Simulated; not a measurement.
Set up this calculation, as the native input.

- Task: band structure
- Functional: r2SCAN
- Potentials or basis: all-electron LAPW, scalar-relativistic
- Cutoff: 294 eV (chosen from the basis error)
- Basis error allowed: 0.002 eV/atom
- k mesh: 10 × 10 × 9
- Occupations: fermi-dirac, width 0.05 eV
- Spin: collinear spin, ferromagnetic start
- Starting moments: [3.0, 0.0, 0.0] μB

Crystal: CrB2.

```
CELL_PARAMETERS angstrom
2.97000 0.00000 0.00000
-1.48500 2.57210 0.00000
0.00000 0.00000 3.07000
ATOMIC_POSITIONS crystal
Cr 0.00000 0.00000 0.00000
B 0.66667 0.33333 0.50000
B 0.33333 0.66667 0.50000
```

One way to write it, as run:

input.yaml

```yaml
crystal:
  lattice:
    - [2.97, 0.0, 0.0]
    - [-1.485, 2.5720954492, 0.0]
    - [0.0, 0.0, 3.07]
  atoms:
    - { symbol: Cr, position: [0.0, 0.0, 0.0], spin: 3.0 }
    - { symbol: B, position: [0.6666666667, 0.3333333333, 0.5] }
    - { symbol: B, position: [0.3333333333, 0.6666666667, 0.5] }
kpoints:
  mp_grid: { grid: [10, 10, 9] }
  band_path:
    path:
      - [0.0, 0.0, 0.0]
      - [0.5, 0.0, 0.0]
      - [0.3333333333, 0.3333333333, 0.0]
      - [0.0, 0.0, 0.0]
      - [0.0, 0.0, 0.5]
      - [0.5, 0.0, 0.5]
      - [0.3333333333, 0.3333333333, 0.5]
      - [0.0, 0.0, 0.5]
    npoints: 6
scf:
  occupations: { method: fermi_dirac, width: 0.05 }
hamiltonian:
  xc: r2scan
  pseudopotentials: { kind: all_electron, lapw: { basis_error: 0.002 } }
magnetization:
  spin_polarized: true
output:
  forces: true
  stress: true
  eigenvalues: true
```

Potentials or basis: all-electron LAPW, scalar-relativistic.

Command:

```sh
$ dft run input.yaml --threads 4 --pin off --max-ram 12288MiB --backend cpu --events-out ev --progress --plain --runs-dir out
```

It gave:

```yaml
Pressure: 1.4 GPa
Band_gap_along_the_path: none (metal or under the smearing width)
Net_moment: 2.03 μB per cell
Absolute_moment: 2.34 μB per cell
Site_moments: Cr +2.14; B -0.05 μB
```

Caveat: a cell with one magnetic atom can't hold antiferromagnetic order, which such compounds often take.

Run time: 7.8 s on 4 threads of Intel(R) Xeon(R) 6975P-C (Granite Rapids), on a shared host, peak memory 0.53 GiB.
